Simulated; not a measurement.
A 3-atom cell of Cs₂O started from a crystallographic database, relaxed with r2SCAN, was run in a plane-wave code under altered settings. All numbers are computed, without spin polarisation but where a row says otherwise.

```yaml
crystal:
  lattice:
    - [2.09383, 1.20887, 6.75678]
    - [-2.09383, 1.20887, 6.75678]
    - [0.00000, -2.41774, 6.75678]
  atoms:
    - { symbol: Cs, position: [0.25884, 0.25884, 0.25884] }
    - { symbol: Cs, position: [0.74116, 0.74116, 0.74116] }
    - { symbol: O, position: [0.00000, 0.00000, 0.00000] }
```

The base run's other keys:
```yaml
kpoints:
  mp_grid: { grid: [4, 4, 4] }
hamiltonian:
  xc: hse06
scf:
  occupations: { method: fixed }
  n_extra_bands: 4
```

It takes 14 iterations with 1967 plane waves at 420 eV and 13 k points, and leaves a mean stress of +0.11 GPa. The gap over this mesh is 1.922 eV. It ran on 4 threads of Arm Neoverse N1, on a shared host.

Outcomes, with energy and stress as changes against the base:
```
                                    setting    outcome  ΔF (meV/atom)  Δ mean stress (GPa)  gap on the mesh (eV)  iterations  wall time
  PBE hybrid, exx coeff 0.35, omega 0.1 1/Å  converged              –                 -0.3                 2.804          19       36 s
PBE hybrid, exx coeff 0.4, omega 0.2078 1/Å  converged              –                 -0.4                 2.564          19       36 s
   PBE hybrid, exx coeff 0.4, omega 0.1 1/Å  converged              –                 -0.5                 3.094          20       36 s
   PBE hybrid, exx coeff 0.1, omega 0.3 1/Å  converged              –                 +0.5                 1.256          13       30 s
     PBE hybrid, exx coeff -0.2, unscreened    refused              –                    –                     –           –     0.04 s
           scf.occupations: fermi_dirac 0.2  converged           -0.3                  0.0                 1.923          23       32 s
```
A dash marks a value that wasn't obtained or can't be compared. Stress is positive in compression. The base took 31 s.

- PBE hybrid, exx coeff 0.35, omega 0.1 1/Å. That is 35 % exact exchange, screened with ω = 0.1 1/Å, against HSE06's 25 % screened at 0.208 1/Å. The mean stress moves by -0.3 GPa and the gap on the mesh by +0.881 eV (to 2.804). Totals of different functionals aren't comparable. The program warns that on this mesh the truncation of the exchange isn't bounded, so part of the change can be an error of the mesh.
- PBE hybrid, exx coeff 0.4, omega 0.2078 1/Å. That is 40 % exact exchange, screened with ω = 0.2078 1/Å, against HSE06's 25 % screened at 0.208 1/Å. The mean stress moves by -0.4 GPa and the gap on the mesh by +0.642 eV (to 2.564). Totals of different functionals aren't comparable.
- PBE hybrid, exx coeff 0.4, omega 0.1 1/Å. That is 40 % exact exchange, screened with ω = 0.1 1/Å, against HSE06's 25 % screened at 0.208 1/Å. The mean stress moves by -0.5 GPa and the gap on the mesh by +1.171 eV (to 3.094). Totals of different functionals aren't comparable. The program warns that on this mesh the truncation of the exchange isn't bounded, so part of the change can be an error of the mesh.
- PBE hybrid, exx coeff 0.1, omega 0.3 1/Å. That is 10 % exact exchange, screened with ω = 0.3 1/Å, against HSE06's 25 % screened at 0.208 1/Å. The mean stress moves by +0.5 GPa and the gap on the mesh by -0.666 eV (to 1.256). Totals of different functionals aren't comparable.
- PBE hybrid, exx coeff -0.2, unscreened. It is rejected at once. Error: invalid value for `hamiltonian.xc.exx.coeff`: must be finite and in (0, 1]; got -0.2

Within 1 meV an atom, 0.1 GPa and 0.005 eV of the base stay: scf.occupations: fermi_dirac 0.2.

Spin-orbit coupling is left out.

The stress of a hybrid is loosely converged in these runs.
